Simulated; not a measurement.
## TaNi₃: do energies and stresses tell the same story?

Level of theory: DFT PBEsol, scalar-relativistic, plane waves, PAW.

Settings: cutoff 420 eV, Γ-centred mesh 16×16×16 on the computed 4-atom cell, Gaussian smearing of 0.10 eV; no spin polarisation.

Relaxed cell: I4/mmm, a = 3.589 Å, b = 3.589 Å, c = 7.391 Å, α = 90.00°, β = 90.00°, γ = 90.00°, 4 atoms in the primitive cell. Whether it is the stable form of this composition wasn't checked.

Energies at zero smearing and pressures from the stress tensor, at volumes with shape and atoms relaxed:
```
V (Å³/atom) E − E(first) (meV/atom) P (GPa)
     10.473                     0.00    41.92
     10.830                   -78.26    28.69
     11.187                  -129.37    17.51
     11.544                  -157.52     8.04
     11.901                  -166.22     0.01
     12.259                  -158.43    -6.79
     12.616                  -136.68   -12.54
     13.092                   -89.62   -18.86
```

Q: Check P = −dE/dV between neighbouring volumes, and get the bulk modulus from the pressures alone.

A: With 1 eV/Å³ = 160.2 GPa:
| middle V (Å³/atom) | −ΔE/ΔV (GPa) | mean P (GPa) |
| --- | --- | --- |
| 10.652 | 35.116 | 35.304 |
| 11.009 | 22.938 | 23.099 |
| 11.366 | 12.631 | 12.771 |
| 11.723 | 3.901 | 4.023 |
| 12.080 | -3.496 | -3.389 |
| 12.437 | -9.759 | -9.666 |
| 12.854 | -15.836 | -15.703 |

The two differ by 0.19 GPa at most. The mean of two end pressures misses the average over a step by about ΔV² P″/12, up to 0.18 GPa here; with that taken off 0.02 GPa remains. Around V = 11.901 Å³/atom, the two neighbours give B = −V ΔP/ΔV = 11.901 × 14.82 / 0.714 = 247.1 GPa, against B0 = 245.7 GPa from the Birch–Murnaghan fit of the energies.

Spin-orbit coupling is left out, which matters for the bands of heavy elements.

A ferromagnetic start lost its moments in a first run, so spin was left out; other magnetic orders weren't tried.

Wall-clock times with 4 atoms in the input, where recorded: PBEsol fixed-volume relaxation (4 runs), 87 s to 2.6 min each; PBEsol single point, 3.1 min; PBEsol cell relaxation, 3.5 min. They ran on one thread of Arm Neoverse V1. Launch command: `dft run input.yaml --threads 1 --pin off --max-ram 2560MiB --backend cpu --events-out ev --progress --plain --runs-dir out`. Each time covers all that its run computed. The hosts were shared, and the program was a development build.
